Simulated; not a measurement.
Crystal: Mg2Ge.

```
Ge Mg
1.0
     0.00000    3.18900    3.18900
     3.18900    0.00000    3.18900
     3.18900    3.18900    0.00000
Ge Mg
1 2
Direct
  0.00000 0.00000 0.00000
  0.75000 0.75000 0.75000
  0.25000 0.25000 0.25000
```

Below is the output of the program for this cell. Logs are shortened: lines on timing, memory, paths and dates and some standing lists are left out, and cuts for length are marked.

```text
Warning: RAYON_NUM_THREADS=2 ignored (pool sized by the plan → 2); use --threads N
LAPW: plane waves up to 6.828 Å⁻¹, error target 2.0e-3 eV per atom; small_component_spin mean_spin; Mg in spheres of 1.286 Å, 10 of its electrons in bands, Dirac shells []; Ge in spheres of 1.476 Å, 22 of its electrons in bands, Dirac shells [] (how accurate: hamiltonian.pseudopotentials.lapw.basis_error, Limitations)
Engine: dft, x86_64-unknown-linux-gnu
Pseudopotentials: kind: all_electron
Pseudopotential: Ge, LAPW, valence charge 22, lapw/all_electron/scalar/gaussian/Ge, Koelling and Harmon's equation, gaussian nucleus
Pseudopotential: Mg, LAPW, valence charge 10, lapw/all_electron/scalar/gaussian/Mg, Koelling and Harmon's equation, gaussian nucleus
Functional definition: PBEsol
  exchange = pbesol_x
  correlation = pbesol_c
Crystal: 3 atoms, lattice volume = 64.862 Å³
Basis set: ecut = 177.6212205337813 eV, 339 PW (Γ), exchange–correlation at level 2
Bands: 26, of which v1, the nominal top of the filled ones, is band 21 counted from 1 (20 counted from 0)
Symmetry: 48 space group operations
Space group: Fm-3m (ITA 225), of the structure as read, at distance tolerance 4.0e-5 Å
k-points: 20 of 343
Non-local potential: Ge, projectors of the file, none
Non-local potential: Mg, projectors of the file, none
Initial density: superposition of atomic densities (chi_scale 0.1, normalization cell, long waves kept (reshape's long-wave potential 0.00 eV rms))
Initial wavefunctions: plane waves of lowest kinetic energy (no species holds an atomic orbital)
Functional: x = pbesol(κ = 0.804, μ = 0.12345679012345678), c = pbesol(β = 0.046)
iter 1 solved again at ethr=3.54e-3 eV; its pass at ethr=1.00e-1 eV (dr2=1.49e0 eV) is discarded
SCF iter   1: F=—  HF=-67955.459964 eV  |F-HF|=—  |Δ(HF+E_count)|=         —  Δρ=3.06e-2  dr2=1.49e0  ethr=3.54e-3  ⟨swp⟩=2.0  Hψ=3502  notcnv=0
preconditioner: auto → none  [insulator: Δε(μ)=0.913 eV  Ē_g=8.335 eV  σ=0.050 eV  W_gap=1.00  n_scr=14 (ndim 8)  ℏωp=13.0 eV  f_vac=0.010  D(μ)=0.00/eV (n_scr^D=0)  ε∞_Penn≈3.4]
iter 2 solved again at ethr=7.41e-5 eV; its pass at ethr=3.54e-3 eV (dr2=3.11e-2 eV) is discarded
SCF iter   2: F=—  HF=-67954.991240 eV  |F-HF|=—  |Δ(HF+E_count)|=   4.69e-1  Δρ=6.38e-3  dr2=3.11e-2  ethr=7.41e-5  ⟨swp⟩=2.1  Hψ=2670  notcnv=0
SCF iter   3: F=—  HF=-67954.976998 eV  |F-HF|=—  |Δ(HF+E_count)|=         —  Δρ=3.13e-3  dr2=1.06e-2  ethr=7.40e-5  ⟨swp⟩=2.0  Hψ=1482  notcnv=0
the basis was enlarged: its passes take 35.4 KiB over the memory plan, 2 of 2 planned eigensolver slots
SCF iter   4: F=—  HF=-67954.974479 eV  |F-HF|=—  |Δ(HF+E_count)|=   2.52e-3  Δρ=8.03e-4  dr2=3.24e-4  ethr=2.52e-5  ⟨swp⟩=2.0  Hψ=1482  notcnv=0
SCF iter   5: F=—  HF=-67954.973949 eV  |F-HF|=—  |Δ(HF+E_count)|=   5.30e-4  Δρ=9.23e-5  dr2=3.67e-6  ethr=7.72e-7  ⟨swp⟩=2.0  Hψ=1482  notcnv=0
SCF iter   6: F=—  HF=-67954.973950 eV  |F-HF|=—  |Δ(HF+E_count)|=   1.18e-6  Δρ=1.22e-5  dr2=8.36e-8  ethr=8.75e-9  ⟨swp⟩=2.5  Hψ=1501  notcnv=0
SCF iter   7: F=-67954.973950 eV  HF=-67954.973950 eV  |F-HF|=3.78e-10  |Δ(HF+E_count)|=   5.74e-8  Δρ=1.36e-6  dr2=8.23e-10  ethr=1.99e-10  ⟨swp⟩=2.9  Hψ=1530  notcnv=0
SCF 1 converged in 7 iterations: F = -67954.973950 eV  dr2 = 8.23e-10
NSCF: frozen V_eff on 85 k-points
SCF converged after 7 iterations
Free energy (F): -67954.973950 eV
Harris-Foulkes:  -67954.973950 eV  (|F-HF|=3.78e-10)
Internal energy: -67954.972896 eV  (E = F + TS)
E sigma→0 (E₀):  -67954.973423 eV
Entropy (-TS):   -0.001055 eV (-0.352 meV/atom)
Fermi energy:    7.248731 eV
--- Per-component energies (eV) ---
  E_band       = -1766.212219
  E_kinetic    = 69157.004558
  E_xc         = -3000.004908
  E_electrostatic = -134111.972545  (all electrons and nuclei)
  E_smearing   = -0.001055  (= −TS)
  E_closure    = 0.000000  (closes the sum)
  E_atoms      = -67945.781401  (free atoms, spherical and without spin; not in F)
  Σ components = -67954.973950   (vs F -67954.973950, Δ=0.00e0)
  Basis errors (estimates in eV, not in F): energy 7.6e-4 per atom: plane waves 7.0e-4 (4.0e-4 summed), levels above the bands 3.8e-46, relativity 5.7e-9, radial functions 5.3e-5, core shells 5.5e-14; eigenvalues (radial functions only) 4.7e-6; not estimated: angular momenta, meshes, grids; target (lapw.basis_error) 2.0e-3; muffin-tin radii Mg 1.286 Å, Ge 1.476 Å
--- Forces (eV/Å), atoms counted from 1 ---
  atom   1  Ge     0.00000000     0.00000000     0.00000000
  atom   2  Mg     0.00000000    -0.00000000     0.00000000
  atom   3  Mg    -0.00000000    -0.00000000     0.00000000
  max |Σ_I F_I| component: 3.18e-18 eV/Å
--- Stress (GPa, compression-positive) ---
       -0.383720       0.000000       0.000000
        0.000000      -0.383720       0.000000
        0.000000       0.000000      -0.383720
  P = ⅓ Tr σ = -0.3837 GPa (-3.837 kbar)
--- Band table (eV; the first three rows and the last of 20) ---
  k-point 0: bands = ["-155.2321", "-102.5380", "-102.5380", "-102.5380", "-68.5904", "-68.5874", "-35.5437", "-35.5437", "-35.5437", "-35.5297", "-35.5297", "-35.5297", "-16.5132", "-16.5132", "-16.5132", "-16.4954", "-16.4954", "-2.6117", "7.1531", "7.1531", "7.1531", "8.1507", "9.9745", "9.9745", "9.9745", "13.2587"]
  k-point 1: bands = ["-155.2321", "-102.5380", "-102.5380", "-102.5380", "-68.5902", "-68.5875", "-35.5431", "-35.5430", "-35.5430", "-35.5305", "-35.5304", "-35.5304", "-16.5132", "-16.5130", "-16.5130", "-16.4954", "-16.4954", "-2.4424", "5.5506", "6.9566", "6.9566", "8.7793", "10.3112", "10.3112", "10.6267", "12.3514"]
  k-point 2: bands = ["-155.2321", "-102.5380", "-102.5380", "-102.5380", "-68.5898", "-68.5879", "-35.5413", "-35.5411", "-35.5411", "-35.5326", "-35.5324", "-35.5324", "-16.5132", "-16.5126", "-16.5126", "-16.4953", "-16.4953", "-1.9828", "3.7169", "6.6363", "6.6363", "8.4526", "10.3174", "10.3174", "12.1667", "12.6876"]
  k-point 19: bands = ["-155.2321", "-102.5380", "-102.5380", "-102.5380", "-68.5889", "-68.5888", "-35.5465", "-35.5453", "-35.5388", "-35.5349", "-35.5285", "-35.5274", "-16.5132", "-16.5124", "-16.5112", "-16.4956", "-16.4948", "-0.9272", "3.3238", "3.4797", "4.8759", "9.0727", "10.8100", "11.4364", "11.6883", "14.6132"]
```

Write the input and the command behind it.

Band structure with PBEsol, no spin polarisation. The files as run (others can give the same):

input.yaml
```yaml
crystal:
  lattice:
    - [0.0, 3.189, 3.189]
    - [3.189, 0.0, 3.189]
    - [3.189, 3.189, 0.0]
  atoms:
    - { symbol: Ge, position: [0.0, 0.0, 0.0] }
    - { symbol: Mg, position: [0.75, 0.75, 0.75] }
    - { symbol: Mg, position: [0.25, 0.25, 0.25] }
kpoints:
  mp_grid: { grid: [7, 7, 7] }
  band_path:
    path:
      - [0.0, 0.0, 0.0]
      - [0.5, 0.0, 0.5]
      - [0.5, 0.25, 0.75]
      - [0.375, 0.375, 0.75]
      - [0.0, 0.0, 0.0]
      - [0.5, 0.5, 0.5]
      - [0.625, 0.25, 0.625]
      - [0.5, 0.25, 0.75]
    npoints: 12
scf:
  occupations: { method: fermi_dirac, width: 0.05 }
hamiltonian:
  xc: pbesol
  pseudopotentials: { kind: all_electron, lapw: { basis_error: 0.002 } }
output:
  forces: true
  stress: true
  eigenvalues: true
```

Potentials or basis: all-electron LAPW, scalar-relativistic.
Launch:
```console
$ dft run input.yaml --threads 2 --pin off --max-ram 6144MiB --backend cpu --events-out ev --progress --plain --runs-dir out
```

Caveat: the mesh misses the band edges, which the band path finds closer together.

Run time: a run of the PBEsol band structure behind this (3 atoms in its input) took 5.5 s of wall time on 2 threads of AMD EPYC 7R43 (Zen 3), with a peak memory of 0.3 GiB. The host was shared with other jobs. The program was a development build.
